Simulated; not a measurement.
# Te2W: varying the input

Aim: change settings of a sound input for Te2W at random, sound and unsound, see how each run ends, and step back from each failure until it runs.

Program: an electronic-structure code. Level of theory: DFT PBE, scalar-relativistic, plane waves, PAW for the reference; the trials change it, as their inputs show. These are calculated values, not measurements.

6 further runs of the same task are left out: 1 that didn't finish, 5 set aside as unsound or not needed.

**1. The starting structure**

Symmetry: P-6m2, No. 187, hexagonal system. The conventional cell has a = 3.561 Å, b = 3.561 Å, c = 17.382 Å, α = 90.00°, β = 90.00°, γ = 120.00°. Te (site symmetry 3m) is surrounded by 3 W at 2.73 Å. W (site symmetry -6m2) has 6 Te at 2.73 Å as nearest neighbours.

Coordinates:

```
Te W
1.0
     3.56060    0.00000    0.00000
    -1.78030    3.08357    0.00000
     0.00000    0.00000   17.38239
Te W
2 1
Cartesian
  0.0000 2.0557 15.5891
  0.0000 2.0557 1.7933
  0.0000 0.0000 0.0000
```

The structure comes from the Materials Project (structure only); it is used as listed.

**2. The reference input**

The input, input.yaml:

```yaml
crystal:
  lattice:
    - [3.560595159, 0.0, 0.0]
    - [-1.7802975795, 3.0835658603, 0.0]
    - [0.0, 0.0, 17.38239018]
  atoms:
    - { symbol: Te, position: [0.33333333, 0.66666667, 0.89683313] }
    - { symbol: Te, position: [0.33333333, 0.66666667, 0.10316687] }
    - { symbol: W, position: [0.0, 0.0, 0.0] }
basis:
  ecutwfc: 420
kpoints:
  mp_grid: { grid: [6, 6, 1] }
hamiltonian:
  xc: pbe
scf:
  occupations: { method: gaussian, width: 0.1 }
output:
  forces: true
  stress: true
  eigenvalues: true
```

It was run beforehand and gave: -8114.9748 eV/atom at zero smearing, pressure 0.49 GPa, largest force 0.291 eV/Å, gap on the mesh 1.02 eV, in 7 SCF cycles and 7 s.

The inputs are trials, many of them unsound on purpose. Their numbers show the effect of the settings and aren't properties of the material. Energies are extrapolated to zero smearing. Many trials also carry a cap on SCF cycles, which stays when other changes are undone.

**3. Trial 1**

The input, input.yaml:

```yaml
crystal:
  lattice:
    - [3.560595159, 0.0, 0.0]
    - [-1.7802975795, 3.0835658603, 0.0]
    - [0.0, 0.0, 17.38239018]
  atoms:
    - { symbol: Te, position: [0.3333333333, 0.6666666667, 0.89683313] }
    - { symbol: Te, position: [0.3333333333, 0.6666666667, 0.10316687] }
    - { symbol: W, position: [0.0, 0.0, 0.0] }
basis:
  ecutwfc: 260
kpoints:
  mp_grid: { grid: [3, 3, 1], shift: [0.25, 0.25, 0.25] }
hamiltonian:
  xc: pbe
scf:
  occupations: { method: fixed }
  n_extra_bands: 20
output:
  forces: true
  stress: true
  eigenvalues: true
```

On the command line:

```sh
$ dft run input.yaml --threads 1 --pin off --max-ram 1331MiB --backend cpu --events-out ev --progress --plain --runs-dir out
```

The log of the run (excerpt; [...] marks lines left out):

```text
Warning: basis.ecutwfc = 260 eV is below the records' recommended 420 eV, and the density's cutoff is lower with it unless basis.ecutrho_ratio is high enough to keep the records' density cutoff: compare with a run at a higher cutoff
Warning: crystal.symmetry: narrowed to the stabiliser of the k-point mesh — unitary ops 12 → 2; excluded 10 operations that carry the 3×3×1 mesh (shift [0.25, 0.25, 0.25]) neither onto itself nor onto its reverse (the run samples exactly the mesh kpoints.mp_grid names, as under [...]
Warning: RAYON_NUM_THREADS=1 ignored (pool sized by the plan → 1); use --threads N
scf.n_extra_bands = 20 over 23 filled bands (N_el = 46.0): the run solves 43 bands
[...]
Pseudopotentials: kind: paw
Pseudopotential: Te, paw, valence charge 16, recommended cutoff 420 eV (normal), Te.paw
Pseudopotential: W, paw, valence charge 14, recommended cutoff 420 eV (normal), W.paw
Functional definition: PBE
[...]
Crystal: 3 atoms, lattice volume = 190.847 Å³
Basis set: ecut = 260 eV, 1833 PW (Γ), exchange–correlation on 40×40×192 points (8 copies of the dense FFT grid, shifted against one another)
Bands: 43, of which v1, the nominal top of the filled ones, is band 23 counted from 1 (22 counted from 0)
Symmetry: 2 space group operations
k-points: 6 of 9 (time reversal used)
[...]
SCF iter   1: F=—  HF=-24343.535518 eV  |F-HF|=—  |Δ(HF+E_count)|=         —  Δρ=6.91e-3  dr2=4.98e-2  ethr=1.77e-3  ⟨swp⟩=5.0  Hψ=947  notcnv=0  defer=103
[...]
SCF iter   7: F=-24343.513092 eV  HF=-24343.513092 eV  |F-HF|=1.66e-8  |Δ(HF+E_count)|=   1.25e-6  Δρ=3.67e-6  dr2=3.00e-8  ethr=2.17e-10  ⟨swp⟩=18.3  Hψ=2009  notcnv=0
[...]
SCF converged after 7 iterations
Free energy (F): -24343.513092 eV
[...]
E sigma→0 (E₀):  -24343.513092 eV
Fermi energy:    1.810609 eV
[...]
--- Forces (eV/Å), atoms counted from 1 ---
  atom   1  Te    -0.06051538     0.03698136    -0.45214248
  atom   2  Te    -0.06228449     0.03391717     0.45214248
  atom   3  W      0.12280038    -0.07089883    -0.00000000
[...]
--- Stress (GPa, compression-positive) ---
        0.518826      -0.214068       0.003357
       -0.214068       0.271643       0.005815
        0.003357       0.005815       1.360225
  P = ⅓ Tr σ = 0.7169 GPa (7.169 kbar)
--- Band table (eV; the first three rows and the last of 6) ---
[...]
```

Run time: 4.7 s. Hardware: 1 thread of an x86-64 CPU, shared host; peak memory 0.33 GiB.

The run converges in 7 SCF iterations on 6 irreducible k-points: energy 470 meV per atom above the reference, pressure 0.72 GPa, largest force 0.458 eV/Å, gap between the k-points 1.75 eV. It warns that the cutoff lies under the recommended one; that the mesh lowers the symmetry.

**4. Trial 2**

The input, input.yaml:

```yaml
crystal:
  lattice:
    - [3.560595159, 0.0, 0.0]
    - [-1.7802975795, 3.0835658603, 0.0]
    - [0.0, 0.0, 17.38239018]
  atoms:
    - { symbol: Te, position: [0.3333333333, 0.6666666667, 0.89683313] }
    - { symbol: Te, position: [0.3333333333, 0.6666666667, 0.10316687] }
    - { symbol: W, position: [0.0, 0.0, 0.0], spin: 0.1 }
basis:
  ecutwfc: 270
kpoints:
  mp_grid: { grid: [6, 6, 1] }
hamiltonian:
  xc: pbesol
scf:
  occupations: { method: gaussian, width: 0.1 }
  lower_state_search: "off"
  max_iter: 77
output:
  forces: true
  stress: true
  eigenvalues: true
  populations: true
magnetization:
  spin_polarized: true
md:
  timestep: 3.0
  n_steps: 4
  ensemble: berendsen
  temperature: 2500
  initial_velocities: maxwell_boltzmann
  seed: 8
```

On the command line:

```sh
$ dft run input.yaml --threads 1 --pin off --max-ram 1331MiB --backend cpu --events-out ev --progress --plain --runs-dir out
```

The log of the run:

```text
Error: YAML parse error: error: line 30 column 13: unknown variant `berendsen`, expected one of nve, nve_milne, nvt_langevin, nvt_nose_hoover, npt_langevin
  --> <input>:30:13
   |
28 |   timestep: 3.0
29 |   n_steps: 4
30 |   ensemble: berendsen
   |             ^ unknown variant `berendsen`, expected one of nve, nve_milne, nvt_langevin, nvt_nose_hoover, npt_langevin
31 |   temperature: 2500
32 |   initial_velocities: maxwell_boltzmann
   |
```

It took 0.03 s on 1 thread, shared host; peak memory 0.05 GiB.

The program refuses the input.

**5. Trial 2, with the task set back**

input.yaml: that of step 4 with these lines changed.

```diff
@@ -26,8 +26 @@
   spin_polarized: true
-md:
-  timestep: 3.0
-  n_steps: 4
-  ensemble: berendsen
-  temperature: 2500
-  initial_velocities: maxwell_boltzmann
-  seed: 8
```

On the command line:

```sh
$ dft run input.yaml --threads 1 --pin off --max-ram 1331MiB --backend cpu --events-out ev --progress --plain --runs-dir out
```

The log of the run (excerpt; [...] marks lines left out):

```text
Warning: basis.ecutwfc = 270 eV is below the records' recommended 420 eV, and the density's cutoff is lower with it unless basis.ecutrho_ratio is high enough to keep the records' density cutoff: compare with a run at a higher cutoff
Warning: RAYON_NUM_THREADS=1 ignored (pool sized by the plan → 1); use --threads N
[...]
Pseudopotentials: kind: paw
Pseudopotential: Te, paw, valence charge 16, recommended cutoff 420 eV (normal), Te.paw
Pseudopotential: W, paw, valence charge 14, recommended cutoff 420 eV (normal), W.paw
Functional definition: PBEsol
[...]
Crystal: 3 atoms, lattice volume = 190.847 Å³
Basis set: ecut = 270 eV, 1931 PW (Γ), exchange–correlation on 40×40×192 points (8 copies of the dense FFT grid, shifted against one another)
Bands: 28, of which v1, the nominal top of the filled ones, is band 23 counted from 1 (22 counted from 0)
Symmetry: 12 space group operations
Space group: P-6m2 (ITA 187), of the structure as read, at distance tolerance 5.8e-5 Å
Magnetic group: BNS 187.209 (UNI 1439), of the structure as read, at distance tolerance 5.8e-5 Å
k-points: 7 of 36 (time reversal used)
[...]
WARN: the starting moments were not kept: the SCF closed with an absolute magnetisation of 6.8e-6 μB, where they sum to 0.1 μB in size (1 site). That is at most 0.1 of that sum. Measured as dr2_m measures the in/out step, that magnetisation stands 3.5e-12 eV from none, at or under the [...]
SCF converged after 14 iterations
Magnetization: 0.0000 μB (23.0000 up, 23.0000 down)
Absolute magnetization: 0.0000 μB (∫|ρ↑−ρ↓|, with the PAW one-centre terms)
Spin contamination: 0.0000 ħ² per cell (⟨S²⟩ above its minimum at these occupations)
Per-site moments (μB) at R_I (Å): [(9.037106399097631e-7, 1.1252878627945149), (9.03710639417407e-7, 1.1252878627945146), (-2.7472177184793235e-6, 1.1252878627945146)]
Free energy (F): -24058.919213 eV
[...]
E sigma→0 (E₀):  -24058.919213 eV
Fermi energy:    2.570844 eV
[...]
--- Forces (eV/Å), atoms counted from 1 ---
  atom   1  Te    -0.00000000    -0.00000000     0.06618013
  atom   2  Te    -0.00000000    -0.00000000    -0.06618013
  atom   3  W      0.00000000     0.00000000     0.00000000
[...]
--- Stress (GPa, compression-positive) ---
       -1.165272      -0.000000      -0.000000
       -0.000000      -1.165272       0.000000
       -0.000000       0.000000      -0.209909
  P = ⅓ Tr σ = -0.8468 GPa (-8.468 kbar)
--- Band table (eV; the first three rows and the last of 14) ---
[...]
--- Löwdin populations: 3 sites ---
  site symbol       q [e]    m [muB]
     0     Te     15.9358     0.0000
     1     Te     15.9358     0.0000
     2      W     13.8897    -0.0000
  spilling = 0.005190 (of n_electrons = 46.000000)
```

Wall time 13 s (1 thread of an x86-64 CPU, shared host); peak memory 0.36 GiB.

The run converges in 14 SCF iterations on 7 irreducible k-points: pressure -0.85 GPa, largest force 0.066 eV/Å, gap between the k-points 1.01 eV, cell moment 0.00 μB. It warns that the cutoff lies under the recommended one; that the starting moments were lost.

**6. Trial 3**

The input, input.yaml:

```yaml
crystal:
  lattice:
    - [3.560595159, 0.0, 0.0]
    - [-1.7802975795, 3.0835658603, 0.0]
    - [0.0, 0.0, 17.38239018]
  atoms:
    - { symbol: Te, position: [0.5313333333, 1.3326666667, 1.68283313] }
    - { symbol: Te, position: [0.5313333333, 1.3326666667, 0.88916687] }
    - { symbol: W, position: [0.198, 0.666, 0.786], spin: 1.0 }
basis:
  ecutwfc: 420
kpoints:
  mp_grid: { kspacing: 0.7 }
  band_path: { path: [VBM, CBM], npoints: 5 }
hamiltonian:
  xc: lda
scf:
  occupations: { method: gaussian, width: 0.1 }
  lower_state_search: "off"
output:
  forces: true
  stress: true
  eigenvalues: true
  populations: true
magnetization:
  spin_polarized: true
```

On the command line:

```sh
$ dft run input.yaml --threads 1 --pin off --max-ram 1331MiB --backend cpu --events-out ev --progress --plain --runs-dir out
```

The log of the run (excerpt; [...] marks lines left out):

```text
Warning: RAYON_NUM_THREADS=1 ignored (pool sized by the plan → 1); use --threads N
[...]
Pseudopotentials: kind: paw
Pseudopotential: Te, paw, valence charge 16, recommended cutoff 420 eV (normal), Te.paw
Pseudopotential: W, paw, valence charge 14, recommended cutoff 420 eV (normal), W.paw
Functional definition: SPW92
[...]
Crystal: 3 atoms, lattice volume = 190.847 Å³
Basis set: ecut = 420 eV, 3677 PW (Γ)
Bands: 29, of which v1, the nominal top of the filled ones, is band 23 counted from 1 (22 counted from 0)
Symmetry: 12 space group operations
Space group: P-6m2 (ITA 187), of the structure as read, at distance tolerance 5.8e-5 Å
Magnetic group: BNS 187.209 (UNI 1439), of the structure as read, at distance tolerance 5.8e-5 Å
k-points: 3 of 9 (time reversal used)
[...]
Starting moments: Σ|m| = 1 μB on 1 of 3 sites
[...]
SCF iter   1: F=—  HF=-23784.796623 eV  |F-HF|=—  |Δ(HF+E_count)|=         —  Δρ=1.84e-2 (↑1.39e-2 ↓1.84e-2)  dr2=3.07e0  dr2_m=3.06e-1  M=0.000 μB ∫|m|=0.259 μB  β_m=0.30  ethr=3.10e-3  ⟨swp⟩=9.0  Hψ=864  notcnv=0
[...]
WARN: the starting moments were not kept: the SCF closed with an absolute magnetisation of 3.8e-7 μB, where they sum to 1 μB in size (1 site). That is at most 0.1 of that sum. Measured as dr2_m measures the in/out step, that magnetisation stands 1.0e-14 eV from none, at or under the [...]
Magnetization: 0.0000 μB (23.0000 up, 23.0000 down)
Absolute magnetization: 0.0000 μB (∫|ρ↑−ρ↓|, with the PAW one-centre terms)
Spin contamination: 0.0000 ħ² per cell (⟨S²⟩ above its minimum at these occupations)
Per-site moments (μB) at R_I (Å): [(5.757678258259469e-8, 1.1252878627945153), (5.7576782700169045e-8, 1.1252878627945144), (-1.438468917231124e-7, 1.1252878627945144)]
Free energy (F): -23784.366584 eV
[...]
E sigma→0 (E₀):  -23784.366584 eV
Fermi energy:    2.494606 eV
[...]
--- Forces (eV/Å), atoms counted from 1 ---
  atom   1  Te    -0.00000000    -0.00000000     0.61200951
  atom   2  Te     0.00000000    -0.00000000    -0.61200951
  atom   3  W      0.00000000     0.00000000    -0.00000000
[...]
--- Stress (GPa, compression-positive) ---
       -1.989918      -0.000000      -0.000000
       -0.000000      -1.989918      -0.000000
       -0.000000      -0.000000      -1.842696
  P = ⅓ Tr σ = -1.9408 GPa (-19.408 kbar)
--- Band table (eV; the first three rows and the last of 6) ---
[...]
--- Löwdin populations: 3 sites ---
  site symbol       q [e]    m [muB]
     0     Te     15.9143     0.0000
     1     Te     15.9143     0.0000
     2      W     13.9540    -0.0000
  spilling = 0.004726 (of n_electrons = 46.000000)
```

Run time: 27 s. Hardware: 1 thread of an x86-64 CPU, shared host; peak memory 0.4 GiB.

The run converges in 15 SCF iterations on 3 irreducible k-points: pressure -1.94 GPa, largest force 0.612 eV/Å, gap between the k-points 0.97 eV, cell moment 0.00 μB. It warns that the starting moments were lost.

**7. Trial 4**

input.yaml: that of step 2 with these lines changed.

```diff
@@ -6,4 +6,4 @@
   atoms:
-    - { symbol: Te, position: [0.33333333, 0.66666667, 0.89683313] }
-    - { symbol: Te, position: [0.33333333, 0.66666667, 0.10316687] }
+    - { symbol: Te, position: [0.3333333333, 0.6666666667, 0.89683313] }
+    - { symbol: Te, position: [0.3333333333, 0.6666666667, 0.10316687] }
     - { symbol: W, position: [0.0, 0.0, 0.0] }
@@ -15,2 +15,3 @@
   xc: pbe
+  hubbard: { sites: [{ species: W, l: d, u: 4.1, j: 0.75 }] }
 scf:
```

On the command line:

```sh
$ dft run input.yaml --threads 1 --pin off --max-ram 1331MiB --backend cpu --events-out ev --progress --plain --runs-dir out
```

The log of the run (excerpt; [...] marks lines left out):

```text
[...]
SCF converged after 8 iterations
Free energy (F): -24340.750077 eV
[...]
E sigma→0 (E₀):  -24340.750077 eV
Fermi energy:    2.612703 eV
[...]
--- DFT+U+J on-site energies (Liechtenstein; fll double counting; per corrected site; eV) ---
  site 2 (l=d): U=4.1000  J=0.7500  Tr N=5.2335  E_int=46.418380  E_dc=42.246197  E_U=4.172183
--- Forces (eV/Å), atoms counted from 1 ---
  atom   1  Te    -0.00000000    -0.00000000    -0.26702052
  atom   2  Te    -0.00000000    -0.00000000     0.26702052
  atom   3  W      0.00000000     0.00000000     0.00000000
[...]
--- Stress (GPa, compression-positive) ---
        0.234121      -0.000000      -0.000000
       -0.000000       0.234121       0.000000
       -0.000000       0.000000       0.803819
  P = ⅓ Tr σ = 0.4240 GPa (4.240 kbar)
--- Band table (eV; the first three rows and the last of 7) ---
[...]
Occupation matrices written to <dir>
```

Wall time 11 s (1 thread of an x86-64 CPU, shared host); peak memory 0.41 GiB.

The run converges in 8 SCF iterations on 7 irreducible k-points: pressure 0.42 GPa, largest force 0.267 eV/Å, gap between the k-points 0.96 eV. Under a U the state reached may not be the lowest.

**8. Trial 5**

The input, input.yaml:

```yaml
crystal:
  lattice:
    - [3.560595159, 0.0, 0.0]
    - [-1.7802975795, 3.0835658603, 0.0]
    - [0.0, 0.0, 17.38239018]
  atoms:
    - { symbol: Te, position: [0.3333333333, 0.6666666667, 0.89683313] }
    - { symbol: Te, position: [0.3333333333, 0.6666666667, 0.10316687] }
    - { symbol: W, position: [0.0, 0.0, 0.0] }
total_charge: 0.5
basis:
  ecutwfc: 270
  ecutrho_ratio: 5
kpoints:
  mp_grid: { kspacing: 0.95 }
hamiltonian:
  xc: pbesol
scf:
  occupations: { method: methfessel_paxton, width: 0.07 }
  lower_state_search: "off"
output:
  forces: true
  stress: true
  eigenvalues: true
  populations: true
```

On the command line:

```sh
$ dft run input.yaml --threads 1 --pin off --max-ram 1331MiB --backend cpu --events-out ev --progress --plain --runs-dir out
```

The log of the run (excerpt; [...] marks lines left out):

```text
Warning: basis.ecutwfc = 270 eV is below the records' recommended 420 eV, and the density's cutoff is lower with it unless basis.ecutrho_ratio is high enough to keep the records' density cutoff: compare with a run at a higher cutoff
Warning: basis.ecutrho_ratio = 5 (ecutrho = 1350 eV) is below the records' recommended 1680 eV
Warning: RAYON_NUM_THREADS=1 ignored (pool sized by the plan → 1); use --threads N
[...]
Pseudopotentials: kind: paw
Pseudopotential: Te, paw, valence charge 16, recommended cutoff 420 eV (normal), Te.paw
Pseudopotential: W, paw, valence charge 14, recommended cutoff 420 eV (normal), W.paw
Functional definition: PBEsol
[...]
Crystal: 3 atoms, lattice volume = 190.847 Å³
Basis set: ecut = 270 eV, 1931 PW (Γ), exchange–correlation on 48×48×216 points (8 copies of the dense FFT grid, shifted against one another)
Bands: 28, of which v1, the nominal top of the filled ones, is band 23 counted from 1 (22 counted from 0)
Symmetry: 12 space group operations
Space group: P-6m2 (ITA 187), of the structure as read, at distance tolerance 5.8e-5 Å
[...]
SCF iter  10: F=-24059.192233 eV  HF=-24059.192233 eV  |F-HF|=1.46e-8  |Δ(HF+E_count)|=   2.11e-8  S|Δr|=    0.00e0  Δρ=2.12e-6  dr2=3.12e-8  ethr=2.20e-10  ⟨swp⟩=14.3  Hψ=436  notcnv=0
[...]
SCF converged after 10 iterations
Stability not checked: this state was not tested for a lower state beside it, because cold or Methfessel-Paxton smearing, or corrected tetrahedra, fill the levels in a way that the test cannot read (fill_not_monotonic; see scf.lower_state_search)
Free energy (F): -24059.192233 eV
[...]
E sigma→0 (E₀):  -24059.191832 eV
Entropy (-TS):   -0.001601 eV (-0.534 meV/atom)
Fermi energy:    -1.582324 eV
[...]
--- Forces (eV/Å), atoms counted from 1 ---
  atom   1  Te     0.00000000    -0.00000000    -0.28675624
  atom   2  Te    -0.00000000    -0.00000000     0.28675624
  atom   3  W      0.00000000     0.00000000    -0.00000000
[...]
--- Stress (GPa, compression-positive) ---
       -0.484141      -0.000000      -0.000000
       -0.000000      -0.484141       0.000000
       -0.000000       0.000000      -0.719940
  P = ⅓ Tr σ = -0.5627 GPa (-5.627 kbar)
--- Band table (eV) ---
[...]
--- Löwdin populations: 3 sites ---
  site symbol       q [e]
     0     Te     15.6984
     1     Te     15.6984
     2      W     13.8597
  spilling = 0.005352 (of n_electrons = 45.500000)
```

Wall time 5.2 s (1 thread of an x86-64 CPU, shared host); peak memory 0.37 GiB.

The run converges in 10 SCF iterations on 3 irreducible k-points: pressure -0.56 GPa (with the neutralising background of the charged cell), largest force 0.287 eV/Å, no gap on the mesh. It warns that the cutoff lies under the recommended one.

**9. Results**

```
trial                                                                                                                                              keys drawn  first outcome  set back  last run, energy against the reference (per atom)  its CPU time
    1                                                                                  the band count, the wavefunction cutoff, the k-points, the occupations      converged      none                                            470 meV         4.6 s
    2                                                                                    the wavefunction cutoff, the spin settings, the task, the functional        refused  the task                                                n/a          13 s
    3                                                                                the structure, the k-points, the spin settings, the task, the functional      converged      none                                                n/a          27 s
    4                                                                                                                                        the Hubbard term      converged      none                                                n/a          11 s
    5  the charge, the wavefunction cutoff, the k-points, the occupations, the outputs asked, the density cutoff, the search for lower states, the functional      converged      none                                                n/a         5.2 s
```

Of the 5 drawn inputs in this table 4 converged at once. Energies (at zero smearing) are compared only where functional, U, dispersion, potentials, charge, fields and number of atoms are the reference's. Settings here are deliberately varied, not converged.
